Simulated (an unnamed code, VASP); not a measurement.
**ZnO in VASP and in the unnamed code**

```
Zn O
1.0
     0.00000    2.19771    2.26279
     2.26279    0.00000    2.26279
     2.26279    2.19771    0.00000
Zn O
1 1
Cartesian
  0.0000 -0.0608 0.0000
  2.2628 2.2585 2.2628
```

Alike in both runs: task single point; functional PBEsol; k mesh 14 × 14 × 14; occupations gaussian, width 0.05 eV; no spin polarisation.

|  | VASP | unnamed code |
| --- | --- | --- |
| version | VASP 6.6.1 | unnamed code |
| potentials or method | VASP PAW PBE potentials, release 64 (Zn, O) | scalar-relativistic, plane waves, PAW |
| plane-wave cutoff (eV) | 520 | 420 |
| valence electrons in the cell | 18 | 18 |

```csv
,VASP,unnamed code,unnamed code less VASP
gap on the k mesh at the Fermi level (eV),0.20,0.23,+0.026
least direct gap on the mesh (eV),1.08,1.11,+0.024
pressure (GPa),-18.2,-18.7,-0.58
largest component of the traceless stress (GPa),1.87,1.67,-0.202
rms of the force components (eV/Å),0.099,0.082,-0.0163
```

Atom by atom the forces differ by 0.016 eV/Å (rms over components).

Caveats: so large a pressure means that the cell lies far from this level's equilibrium, or that cutoff or potentials fall short (VASP); the potentials were made for another functional, which shifts forces and pressure (VASP). A k mesh can miss the band edges.

Cost of the runs:

|  | VASP | unnamed code |
| --- | --- | --- |
| wall time | not given | 17 s |
| run on | 1 core | 1 thread |
| processor | Intel Xeon 6975P-C (Granite Rapids) | not recorded |
| launch command | `mpirun -np 1 vasp_std > vasp.out` | `dft run input.yaml --threads 1 --pin off --max-ram 1331MiB --backend cpu --events-out ev --progress --plain --runs-dir out` |

Each run was timed once on a host shared with other jobs, which can slow it. A time includes anything else that the run computed. The unnamed code was a development build. These times show the scale of the cost.
